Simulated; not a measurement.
The system is Ti2GeC.

```
CELL_PARAMETERS angstrom
3.08729 0.00000 0.00000
-1.54365 2.67367 0.00000
0.00000 0.00000 12.91561
ATOMIC_POSITIONS crystal
Ge 0.33333 0.66667 0.75000
Ge 0.66667 0.33333 0.25000
Ti 0.66667 0.33333 0.91066
Ti 0.33333 0.66667 0.08934
Ti 0.33333 0.66667 0.41066
Ti 0.66667 0.33333 0.58934
C 0.00000 0.00000 0.00000
C 0.00000 0.00000 0.50000
```

The cell is a database's computed one.

- Program: an electronic-structure code
- Task: relaxation of cell and atoms
- Functional: RPBE
- Potentials or basis: built-in PAW
- Cutoff: 420 eV (not typed: the program's choice for these potentials)
- k mesh: 10 × 10 × 2
- Occupations: fermi-dirac, width 0.05 eV
- Spin: no spin polarisation

At the start: volume 13.33 Å³/atom.

Question: Where does the relaxation end?

Answer: It ends after 6 steps and the volume is 13.74 Å³/atom (+3.1 %); space group P6_3/mmc (No. 194, to 0.05 Å).

Step by step:
```
step  energy change (eV)  largest force (eV/Å)  volume (Å³)
   1              0.0000                0.0869       106.61
   2             -0.0413                0.1896       111.12
   3             -0.0526                0.0143       109.98
   4             -0.0527                0.0069       109.95
   5             -0.0527                0.0045       109.96
   6             -0.0551                0.0048       109.96
```

Final structure:
```
CELL_PARAMETERS angstrom
3.10905 0.00000 0.00000
-1.55452 2.69251 0.00000
0.00000 0.00000 13.13501
ATOMIC_POSITIONS crystal
Ge 0.33333 0.66667 0.75000
Ge 0.66667 0.33333 0.25000
Ti 0.66667 0.33333 0.91188
Ti 0.33333 0.66667 0.08812
Ti 0.33333 0.66667 0.41188
Ti 0.66667 0.33333 0.58812
C 0.00000 0.00000 0.00000
C 0.00000 0.00000 0.50000
```

Caveat: the plane-wave basis is chosen anew once the cell has moved, so the energies of steps on either side of that aren't comparable; the PAW data sets come from PBE, with cores solved anew for the run's functional, which leaves a small shift of forces and pressure.

Timing: the RPBE cell relaxation behind this (8 atoms in its input) took 16 s on 4 threads of Arm Neoverse V2, with a peak memory of 0.49 GiB. Launch command: `dft run input.yaml --threads 4 --pin off --max-ram 11264MiB --backend cpu --events-out ev --progress --plain --runs-dir out`. The host was shared with other jobs. The program was a development build.
